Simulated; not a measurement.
# ZrPbO3 (Pm-3m): single point with PBE

Aim: the single point of ZrPbO3 with PBE.

All numbers are computed with an electronic-structure code; they aren't measurements. Logs are shortened: lines on timing, memory, paths and dates and some standing lists are left out, and cuts for length are marked.

## (1) The structure

It takes space group Pm-3m (No. 221, cubic). The conventional cell has a = 4.209 Å, b = 4.209 Å, c = 4.209 Å, α = 90.00°, β = 90.00°, γ = 90.00°. Pb (site symmetry m-3m) has 12 O at 2.98 Å as nearest neighbours. Around Zr (site symmetry m-3m) lie 6 O at 2.10 Å. Around O (site symmetry 4/mmm) lie 2 Zr at 2.10 Å.

The cell is a database's computed one.

## (2) Single point, PBE

Contents of input.yaml:

```yaml
crystal:
  lattice:
    - [4.208933, 0.0, 0.0]
    - [0.0, 4.208933, 0.0]
    - [0.0, 0.0, 4.208933]
  atoms:
    - { symbol: Pb, position: [0.5, 0.5, 0.5] }
    - { symbol: Zr, position: [0.0, 0.0, 0.0] }
    - { symbol: O, position: [0.0, 0.5, 0.0] }
    - { symbol: O, position: [0.0, 0.0, 0.5] }
    - { symbol: O, position: [0.5, 0.0, 0.0] }
kpoints:
  mp_grid: { grid: [4, 4, 4] }
scf:
  occupations: { method: fermi_dirac, width: 0.03 }
hamiltonian:
  xc: pbe
  pseudopotentials: { kind: all_electron, lapw: { basis_error: 0.002 } }
output:
  forces: true
  stress: true
  eigenvalues: true
```

Potentials or basis: all-electron LAPW, scalar-relativistic.

Started as:

```sh
> dft run input.yaml --threads 4 --pin off --max-ram 12288MiB --backend cpu --events-out ev --progress --plain --runs-dir out
```

Output:

```text
Warning: RAYON_NUM_THREADS=4 ignored (pool sized by the plan → 4); use --threads N
LAPW: plane waves up to 9.119 Å⁻¹, error target 2.0e-3 eV per atom; small_component_spin mean_spin; O in spheres of 0.988 Å, 8 of its electrons in bands, Dirac shells []; Zr in spheres of 1.117 Å, 30 of its electrons in bands, Dirac shells []; Pb in spheres of 1.264 Å, 46 of its electrons in bands, Dirac shells [] (how accurate: hamiltonian.pseudopotentials.lapw.basis_error, Limitations)
Engine: dft, x86_64-unknown-linux-gnu
Pseudopotentials: kind: all_electron
Pseudopotential: Pb, LAPW, valence charge 46, lapw/all_electron/scalar/gaussian/Pb, Koelling and Harmon's equation, gaussian nucleus
Pseudopotential: Zr, LAPW, valence charge 30, lapw/all_electron/scalar/gaussian/Zr, Koelling and Harmon's equation, gaussian nucleus
Pseudopotential: O, LAPW, valence charge 8, lapw/all_electron/scalar/gaussian/O, Koelling and Harmon's equation, gaussian nucleus
Functional definition: PBE
  parameter kappa = 0.804
  parameter beta = 0.06672455060314922
  exchange = pbe_x(kappa = kappa, mu = beta*pi^2/3)
  correlation = pbe_c(beta = beta)
Crystal: 5 atoms, lattice volume = 74.562 Å³
Basis set: ecut = 316.84666195605377 eV, 949 PW (Γ), exchange–correlation at level 2
Bands: 60, of which v1, the nominal top of the filled ones, is band 50 counted from 1 (49 counted from 0)
Symmetry: 48 space group operations
Space group: Pm-3m (ITA 221), of the structure as read, at distance tolerance 4.2e-5 Å
k-points: 10 of 64
Non-local potential: Pb, projectors of the file, none
Non-local potential: Zr, projectors of the file, none
Non-local potential: O, projectors of the file, none
Initial density: superposition of atomic densities (chi_scale 0.1, normalization cell, long waves kept (reshape's long-wave potential 0.01 eV rms))
Initial wavefunctions: plane waves of lowest kinetic energy (no species holds an atomic orbital)
Functional: x = pbe(κ = 0.804, μ = 0.2195149727645171), c = pbe(β = 0.06672455060314922)
iter 1 solved again at ethr=1.42e-2 eV; its pass at ethr=1.00e-1 eV (dr2=1.42e1 eV) is discarded
SCF iter   1: F=—  HF=-672150.832011 eV  |F-HF|=—  |Δ(HF+E_count)|=         —  Δρ=1.16e-1  dr2=1.42e1  ethr=1.42e-2  ⟨swp⟩=2.0  Hψ=3667  notcnv=0
preconditioner: auto → Resta (q_TF=auto, 2.865 Å⁻¹)  ε∞=3.2  [insulator: Δε(μ)=4.788 eV  Ē_g=18.595 eV  σ=0.030 eV  W_gap=1.00  n_scr=26 (ndim 8)  ℏωp=27.9 eV  f_vac=0.015  D(μ)=0.00/eV (n_scr^D=0)  ε∞_Penn≈3.2]
iter 2 solved again at ethr=9.37e-4 eV; its pass at ethr=1.42e-2 eV (dr2=9.37e-1 eV) is discarded
SCF iter   2: F=—  HF=-672144.880453 eV  |F-HF|=—  |Δ(HF+E_count)|=    5.95e0  Δρ=3.11e-2  dr2=9.38e-1  ethr=9.37e-4  ⟨swp⟩=2.0  Hψ=2983  notcnv=0
SCF iter   3: F=—  HF=-672143.849668 eV  |F-HF|=—  |Δ(HF+E_count)|=    1.03e0  Δρ=3.02e-2  dr2=1.25e0  ethr=9.37e-4  ⟨swp⟩=3.0  Hψ=1891  notcnv=0
SCF iter   4: F=—  HF=-672143.578470 eV  |F-HF|=—  |Δ(HF+E_count)|=         —  Δρ=9.29e-3  dr2=7.52e-2  ethr=9.37e-4  ⟨swp⟩=3.0  Hψ=1780  notcnv=0
the basis was enlarged: its passes take 43.7 KiB over the memory plan, 4 of 4 planned eigensolver slots
SCF iter   5: F=—  HF=-672143.542331 eV  |F-HF|=—  |Δ(HF+E_count)|=   3.61e-2  Δρ=5.22e-3  dr2=2.21e-2  ethr=7.52e-5  ⟨swp⟩=2.0  Hψ=1820  notcnv=0
SCF iter   6: F=—  HF=-672143.529963 eV  |F-HF|=—  |Δ(HF+E_count)|=   1.24e-2  Δρ=4.64e-4  dr2=4.47e-4  ethr=2.21e-5  ⟨swp⟩=2.5  Hψ=1828  notcnv=0
SCF iter   7: F=—  HF=-672143.529756 eV  |F-HF|=—  |Δ(HF+E_count)|=   2.07e-4  Δρ=1.97e-4  dr2=6.01e-5  ethr=4.47e-7  ⟨swp⟩=2.9  Hψ=1736  notcnv=0
SCF iter   8: F=—  HF=-672143.529764 eV  |F-HF|=—  |Δ(HF+E_count)|=   7.10e-6  Δρ=6.35e-5  dr2=2.92e-6  ethr=6.01e-8  ⟨swp⟩=3.0  Hψ=1765  notcnv=0
SCF iter   9: F=—  HF=-672143.529764 eV  |F-HF|=—  |Δ(HF+E_count)|=   3.09e-7  Δρ=4.50e-5  dr2=2.39e-6  ethr=2.92e-9  ⟨swp⟩=3.0  Hψ=1831  notcnv=0
SCF iter  10: F=-672143.529763 eV  HF=-672143.529763 eV  |F-HF|=7.33e-9  |Δ(HF+E_count)|=   4.62e-7  Δρ=9.22e-6  dr2=8.58e-8  ethr=2.39e-9  ⟨swp⟩=2.0  Hψ=1720  notcnv=0
SCF 1 converged in 10 iterations: F = -672143.529763 eV  dr2 = 8.58e-8
SCF converged after 10 iterations
Free energy (F): -672143.529763 eV
Harris-Foulkes:  -672143.529763 eV  (|F-HF|=7.33e-9)
Internal energy: -672143.529763 eV  (E = F + TS)
E sigma→0 (E₀):  -672143.529763 eV
Fermi energy:    12.755761 eV
--- Per-component energies (eV) ---
  E_band       = -13247.228415
  E_kinetic    = 762257.519392
  E_xc         = -14389.015510
  E_electrostatic = -1420012.033645  (all electrons and nuclei)
  E_smearing   = -0.000000  (= −TS)
  E_closure    = 0.000000  (closes the sum)
  E_atoms      = -672105.565402  (free atoms, spherical and without spin; not in F)
  Σ components = -672143.529763   (vs F -672143.529763, Δ=0.00e0)
  Basis errors (estimates in eV, not in F): energy 8.9e-4 per atom: plane waves 8.1e-4 (4.6e-4 summed), levels above the bands 6.4e-140, relativity 1.6e-7, radial functions 8.4e-5, core shells 1.2e-7; eigenvalues (radial functions only) 3.2e-5; not estimated: angular momenta, meshes, grids; target (lapw.basis_error) 2.0e-3; muffin-tin radii O 0.988 Å, Zr 1.117 Å, Pb 1.264 Å
--- Forces (eV/Å), atoms counted from 1 ---
  atom   1  Pb    -0.00000000    -0.00000000     0.00000000
  atom   2  Zr    -0.00000000    -0.00000000     0.00000000
  atom   3  O      0.00000000    -0.00000000    -0.00000000
  atom   4  O      0.00000000    -0.00000000     0.00000000
  atom   5  O      0.00000000    -0.00000000    -0.00000000
  max |Σ_I F_I| component: 4.73e-30 eV/Å
--- Stress (GPa, compression-positive) ---
       -2.402280       0.000000       0.000000
        0.000000      -2.402280       0.000000
        0.000000       0.000000      -2.402280
  P = ⅓ Tr σ = -2.4023 GPa (-24.023 kbar)
--- Band table (eV; the first three rows and the last of 10) ---
  k-point 0: bands = ["-492.2102", "-492.2102", "-492.2102", "-385.5961", "-384.6325", "-384.6325", "-384.6316", "-384.6316", "-384.6316", "-298.4773", "-298.4773", "-298.4773", "-155.6525", "-155.6525", "-155.6525", "-155.6395", "-155.6395", "-127.0089", "-116.0496", "-116.0496", "-116.0496", "-116.0491", "-116.0491", "-116.0491", "-116.0485", "-68.8527", "-68.8527", "-68.8527", "-35.5787", "-13.7080", "-13.7080", "-13.7080", "-5.0552", "-4.7309", "-4.7309", "-4.2922", "-4.2922", "-4.2922", "-4.0837", "-4.0837", "5.2716", "9.1596", "9.1596", "9.1596", "10.6545", "10.6545", "10.6545", "11.1351", "11.1351", "11.1351", "15.2074", "15.2074", "15.2074", "17.7506", "17.7506", "17.7506", "18.7369", "18.7369", "20.9933", "20.9933"]
  k-point 1: bands = ["-492.2102", "-492.2102", "-492.2102", "-385.5961", "-384.6325", "-384.6325", "-384.6316", "-384.6316", "-384.6316", "-298.4773", "-298.4773", "-298.4773", "-155.6525", "-155.6525", "-155.6525", "-155.6395", "-155.6395", "-127.0089", "-116.0496", "-116.0496", "-116.0496", "-116.0491", "-116.0491", "-116.0491", "-116.0485", "-68.8527", "-68.8527", "-68.8527", "-35.5772", "-13.8272", "-13.7053", "-13.7053", "-4.8929", "-4.6439", "-4.5080", "-4.3000", "-4.3000", "-4.2914", "-4.1738", "-3.9367", "4.9063", "8.9400", "9.2162", "9.2162", "10.3136", "10.3136", "10.5361", "10.5808", "11.0904", "11.0904", "15.2303", "15.6314", "16.0908", "16.0908", "17.5649", "17.5649", "18.7948", "20.2679", "21.6441", "22.1720"]
  k-point 2: bands = ["-492.2102", "-492.2102", "-492.2102", "-385.5961", "-384.6325", "-384.6325", "-384.6316", "-384.6316", "-384.6316", "-298.4773", "-298.4773", "-298.4773", "-155.6525", "-155.6525", "-155.6525", "-155.6395", "-155.6395", "-127.0089", "-116.0496", "-116.0496", "-116.0496", "-116.0491", "-116.0491", "-116.0491", "-116.0485", "-68.8527", "-68.8527", "-68.8527", "-35.5757", "-13.9401", "-13.7026", "-13.7026", "-4.7959", "-4.4860", "-4.3742", "-4.3349", "-4.3078", "-4.3078", "-4.2906", "-3.5948", "4.6053", "7.8550", "9.2263", "9.2263", "10.0686", "10.0686", "10.4240", "11.1118", "11.1118", "11.4580", "13.8792", "15.2536", "16.4839", "16.4839", "17.9110", "17.9110", "18.8360", "21.2487", "22.4943", "23.8329"]
  k-point 9: bands = ["-492.2102", "-492.2102", "-492.2102", "-385.5961", "-384.6325", "-384.6325", "-384.6316", "-384.6316", "-384.6316", "-298.4773", "-298.4773", "-298.4773", "-155.6525", "-155.6525", "-155.6525", "-155.6395", "-155.6395", "-127.0089", "-116.0496", "-116.0496", "-116.0496", "-116.0491", "-116.0491", "-116.0491", "-116.0485", "-68.8527", "-68.8527", "-68.8527", "-35.5698", "-13.9258", "-13.9258", "-13.9258", "-4.4793", "-4.4793", "-4.4793", "-4.2686", "-4.2686", "-3.4086", "-3.4086", "-3.4086", "5.5475", "7.2983", "7.2983", "7.2983", "7.8524", "7.8524", "8.1228", "11.5796", "11.5796", "11.5796", "17.0275", "17.0275", "17.0275", "18.4677", "18.4677", "18.4677", "21.8733", "21.8733", "21.8733", "23.4265"]
```

Wall time 4.4 s (4 threads of Intel Xeon Platinum 8488C (Sapphire Rapids), shared host); peak memory 0.48 GiB.

What came out:

```
Free energy            : -672143.5298 eV
Pressure               : -2.4 GPa
Band gap on the k mesh : 2.28 eV, indirect (least direct gap 2.42 eV)
```

Caveat: spin-orbit coupling is left out, which as a rule narrows the gap of such compounds by several tenths of an eV. A k mesh can miss the band edges.
